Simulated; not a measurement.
**One structure, 3 elements: TiS3, ZrS3, HfS3**

Plane-wave DFT with scalar-relativistic PAW potentials, cutoff 500 eV, Γ-centred meshes chosen by cell and gap, Gaussian smearing with energies taken to zero width. Every cell was relaxed (cell and atoms) in a run of its own, within the symmetry of its start. Functional: r2SCAN.

All members share space group P2_1/m and the same sites; only the element on one set of sites changes (Ti, Zr, Hf). Members needn't be the stable form of their composition. Energies over the elements, where given, are against the elements' standard states in the same functional (H₂, N₂, O₂ and halogens uncorrected, Hg as a solid). The first member:

Space group P2_1/m (No. 11). a = 5.036 Å, b = 3.415 Å, c = 9.043 Å, α = 90.00°, β = 97.43°, γ = 90.00°
```csv
atom,site,symmetry,x,y,z
Ti,2e,m,0.2843,0.7500,0.6485
S,2e,m,0.8779,0.7500,0.1837
S,2e,m,0.2386,0.2500,0.4514
S,2e,m,0.5256,0.2500,0.8155
```

| compound | V (Å³/atom) | a (Å) | b (Å) | c (Å) | gap on mesh (eV) | energy over elements (eV/atom) |
| --- | --- | --- | --- | --- | --- | --- |
| TiS3 | 19.28 | 5.036 | 3.415 | 9.043 | 0.48 | -1.136 |
| HfS3 | 21.22 | 5.143 | 3.609 | 9.226 | 1.48 | -1.372 |

**Question.** Predict the member with Zr.

**Answer.** V (Å³/atom) 21.69, a (Å) 5.185, b (Å) 3.650, c (Å) 9.247, gap on mesh (eV) 1.50, energy over elements (eV/atom) -1.422. Interpolating linearly in period between Ti and Hf would give 20.25 Å³/atom (6.6 % too small) and a gap of 0.98 eV, with -1.254 eV/atom over the elements. Over the whole series the volume has no steady trend down the group (least for Ti); the gap has no steady trend; binding against the elements is strongest for Zr. Hf is no larger than Zr here (21.22 against 21.69 Å³/atom), as one expects from the lanthanide contraction and relativistic shrinking of 6s.

Spin-orbit coupling is left out, which matters for the bands of heavy elements. Each cell of HfS3, TiS3, ZrS3 holds layers, and r2SCAN describes their binding at middle range but leaves out its long-range dispersion part.

Cost: 7 timed runs behind this (inputs of 2 to 32 atoms) needed 15 s to 3.2 min of wall time each (median 43 s), on 1 to 10 threads of Arm Neoverse V2 or Intel Xeon Platinum 8259CL (Skylake/Cascade Lake), where recorded. Launch command of the longest: `dft run input.yaml --threads 2 --pin off --max-ram 5120MiB --backend cpu --events-out ev --progress --plain --runs-dir out`. Some hosts were shared, so the times are rough. The program was a development build.
